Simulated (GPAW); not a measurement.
Crystal: ScGe.

```xyz
4
Lattice="2.0048 -5.0508 0.0000 2.0048 5.0508 0.0000 0.0000 0.0000 3.7750" Properties=species:S:1:pos:R:3 pbc="T T T"
Ge    2.0048    0.9042    2.8312
Ge    2.0048   -0.9042    0.9437
Sc    2.0048    3.6670    2.8312
Sc    2.0048   -3.6670    0.9437
```

The cell comes from a database or a generator and needn't be the stable form of this composition.

| Item | Value |
| --- | --- |
| Program | GPAW 26.7.0 |
| Task | relaxation of cell and atoms |
| Functional | revPBE |
| Potentials or basis | the program's PAW data sets (release 1.2.1) made for this functional |
| Cutoff | 600 eV |
| Basis | pw |
| k mesh | 5 × 5 × 5 |
| Occupations | fermi-dirac, width 0.05 eV |
| Spin | no spin polarisation |

At the start: pressure 2.7 GPa; volume 19.11 Å³/atom.

Q: Where does the relaxation end?

A: Over 7 steps the energy falls by 5.1 meV/atom and the volume is 19.69 Å³/atom (+3.0 %); space group Cmcm (No. 63, to 0.05 Å).

Step by step:
| step | energy change (eV) | largest force (eV/Å) | pressure (GPa) | volume (Å³) |
| --- | --- | --- | --- | --- |
| 1 | 0.0000 | 0.0695 | 2.66 | 76.45 |
| 2 | -0.0043 | 0.0578 | 2.33 | 76.71 |
| 3 | -0.0198 | 0.0509 | 0.05 | 78.66 |
| 4 | -0.0200 | 0.0445 | -0.04 | 78.74 |
| 5 | -0.0202 | 0.0250 | -0.13 | 78.83 |
| 6 | -0.0203 | 0.0127 | -0.12 | 78.83 |
| 7 | -0.0203 | 0.0178 | -0.06 | 78.78 |

Final structure:
```yaml
crystal:
  lattice:
    - [2.02166, -5.09427, 0.00000]
    - [2.02166, 5.09427, 0.00000]
    - [0.00000, 0.00000, 3.82447]
  atoms:
    - { symbol: Ge, position: [0.40975, 0.59025, 0.75000] }
    - { symbol: Ge, position: [0.59025, 0.40975, 0.25000] }
    - { symbol: Sc, position: [0.13575, 0.86425, 0.75000] }
    - { symbol: Sc, position: [0.86425, 0.13575, 0.25000] }
```

Caveat: the real-space grid changes only in steps as the cell moves.

The revPBE cell relaxation behind this (4 atoms in its input) needed 5.7 min (wall time) on one thread of Arm Neoverse V2. The host was shared with other jobs.
